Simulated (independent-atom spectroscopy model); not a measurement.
## Photoelectron survey of BaSi

Material: BaSi, density 4.686 g/cm³ (from a cell in the Crystallography Open Database). Simulated survey. Each area is atoms × Dirac-Hartree-Slater cross section × dipole angular factor (unpolarised light) × TPP-2M mean free path, with flat transmission and tabulated elemental binding energies, so there are no chemical shifts. The TPP-2M gap parameter is set to 0, which shortens the paths if the solid is an insulator. Listed are full shells bound by more than 14 eV, with kinetic energy above 150 eV and area above 1 % of the strongest (a doublet is listed only if both partners pass the cuts on binding and kinetic energy, and then whole if its stronger partner passes 1 %); Auger lines and the 2s levels of N, O and F are left out, and shallow levels are bands in real solids.

Input settings:

```yaml
task: "xps"
elements: ["Ba", "Si"]
counts: [1, 1]
density: 4.686   # g/cm^3
photon_energy: 1253.6   # eV
source_analyser_angle: 54.7   # deg
valence_electrons: 6
tpp_gap_parameter: 0.0   # eV
```

Conditions: photon energy 1253.6 eV, 54.7° between source and analyser.

| binding energy (eV) | assignment | relative intensity |
| --- | --- | --- |
| 14.8 | Ba 5p3/2 | 2.8 |
| 17.0 | Ba 5p1/2 | 1.4 |
| 30.3 | Ba 5s | 1.5 |
| 89.9 | Ba 4d5/2 | 25.7 |
| 92.6 | Ba 4d3/2 | 17.7 |
| 99.2 | Si 2p3/2 | 4.6 |
| 99.8 | Si 2p1/2 | 2.3 |
| 149.7 | Si 2s | 6.6 |
| 178.6 | Ba 4p3/2 | 17.0 |
| 192.0 | Ba 4p1/2 | 8.1 |
| 253.5 | Ba 4s | 6.6 |
| 780.5 | Ba 3d5/2 | 100.0 |
| 795.7 | Ba 3d3/2 | 67.1 |

Problem. How do the shares of the listed intensity compare with the atomic fractions?

Solution. Ba: 94.8 % of the intensity, 50.0 % of the atoms; Si: 5.2 % of the intensity, 50.0 % of the atoms. Subshell cross sections and mean free paths differ from peak to peak.
